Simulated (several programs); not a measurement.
Many methods on one cell: CaC₂ (I4/mmm)

A 3-atom cell of CaC₂ (I4/mmm) from a materials database, relaxed with r2SCAN in the unnamed code, was computed with several methods. It is tetragonal, I4/mmm (No. 139); a = 3.867 Å, c = 6.393 Å in the conventional setting, 15.93 Å³ an atom. Around Ca lie 10 C at 2.57–2.80 Å; around C lie 1 C at 1.25 Å and 5 Ca at 2.57–2.80 Å. No spin polarisation and no zero-point or thermal motion.

```
CELL_PARAMETERS angstrom
-1.93325 1.93325 3.19643
1.93325 -1.93325 3.19643
1.93325 1.93325 -3.19643
ATOMIC_POSITIONS crystal
Ca 0.00000 0.00000 0.00000
C 0.59791 0.59791 0.00000
C 0.40209 0.40209 0.00000
```

Gaps and times are for a single point on this cell; volume and bulk modulus come from each method's own relaxation or energy curve at fixed shape, which is too stiff where a cell has free coordinates or axes. Times are rough, from shared hosts (Arm Neoverse V2; Intel Xeon 6975P-C). Each method has its own mesh and cell size. A double dagger marks a value from a curve with shape and coordinates held. A star marks a curve whose lowest point is an end point. PM6 (MOPAC), PM7 (MOPAC), GFN1-xTB (tblite), GFN2-xTB (tblite) treat a cluster of cells at its zone centre, which samples few k points: where these miss a band edge, the gap comes out too large for that reason alone. Gaps from k meshes are read at a limited set of points (mesh, symmetry points, PBE's band edges), so each method's own least gap may be somewhat smaller. xTB and the PM methods were fitted mostly to molecules, and can miss a solid's gap by electronvolts. Minimal bases can be far off for gaps. Times of the plane-wave ladder aren't listed, since it ran on unlike processors and cards. GLLB-SC's gap includes the derivative discontinuity. G0W0 is at finite bands, cutoff and mesh. d marks a direct gap, i an indirect one (no mark: not told apart), a dash a value that wasn't computed or didn't pass its checks.

```csv
method,kind,gap (eV),own volume (Å³/atom),bulk modulus (GPa),atoms computed,processor time
PBEsol,semilocal,–,15.42,–,3,–
light PBE (260 eV and a coarse mesh),light plane-wave,1.25 i,–,–,3,0.62 s
LDA,semilocal,1.18 i,14.78,–,3,–
PBE,semilocal,1.34 i,16.12,93‡,3,–
PM7 (MOPAC),semi-empirical,8.79,–,–,cluster,–
PM6 (MOPAC),semi-empirical,8.77,–,–,cluster,–
GFN1-xTB (tblite),tight binding,0.88,15.20‡,90‡,cluster,–
PBE/SZV (CP2K),small basis,2.07 i,16.58‡,102‡,3,–
r2SCAN,semilocal,1.66 i,15.93,99‡,3,–
GFN2-xTB (tblite),tight binding,1.32,14.18*‡,82*‡,cluster,–
GLLB-SC (GPAW),model potential,3.12,–,–,3,–
PBE/DZVP (CP2K),small basis,1.24 i,16.12‡,97‡,3,–
LC-ωPBE,hybrid,7.90 i,–,–,3,–
PBE0,hybrid,3.35 i,–,–,3,–
HSE06,hybrid,2.61 i,16.01,–,3,–
Hartree-Fock,exact exchange,9.52 i,–,–,3,–
DDH-PBE0,hybrid,3.37 i,–,–,3,–
G0W0@LDA (140 eV screening cutoff),many-body,3.02,–,–,3,–
G0W0@HSE06 (140 eV screening cutoff),many-body,3.75,–,–,3,–
G0W0@r2SCAN (210 eV screening cutoff),many-body,3.47,–,–,3,–
G0W0@PBE (220 eV screening cutoff),many-body,3.18,–,–,3,–
```

Against HSE06 (2.61 eV) and with closed or daggered gaps left aside, the nearest gap at the points sampled is that of G0W0@LDA (140 eV screening cutoff) (+0.41 eV) and the farthest that of Hartree-Fock (+6.91 eV). HSE06 is only a yardstick of convenience, and nearness to it can be luck.

Volumes against r2SCAN's: PBEsol -3.2 %, LDA -7.2 %, PBE +1.2 %, HSE06 +0.5 %.

Runs without a result: PBE/single zeta (GPAW) (single point).
